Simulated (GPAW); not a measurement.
The system is TiNi.

```
Ni Ti
1.0
     2.98807    0.00000    0.00000
     0.00000    2.98807    0.00000
     0.00000    0.00000    2.98807
Ni Ti
1 1
Direct
  0.00000 0.00000 0.00000
  0.50000 0.50000 0.50000
```

The cell comes from a database or a generator and needn't be the stable form of this composition.

Base run:

```yaml
Program: GPAW 26.7.0
Functional: PBE
Potentials_or_basis: PAW data sets generated in the run's folder for this functional
Cutoff: 600 eV
Basis: pw
k_mesh: 9 × 9 × 9
Occupations: fermi-dirac, width 0.05 eV
Spin: collinear spin, ferromagnetic start
Starting_moments: "[1.0, 1.0] μB"
```

Its results: band gap on the k mesh none (metal or under the smearing width); pressure 4.0 GPa; net moment 0.00 μB per cell.

Problem. The run is repeated on the same cell with these changes: potentials or basis from PAW data sets generated in the run's folder for this functional to GPAW PAW data sets (gpaw-data 1.2.1), other valence; valence electrons from 28 to 22. What comes out?

Solution. Band gap on the k mesh none (metal or under the smearing width); pressure -0.5 GPa; net moment 0.00 μB per cell.

Caveats: the stock nickel data set gives pressures a few GPa off other programs (some runs).

Timing: of two timed runs behind this (PBE single point; inputs of 2 atoms), the shorter took 59 s of wall time and the longer 66 s, on one thread of Arm Neoverse V1. The hosts were shared with other jobs, which can slow a run.
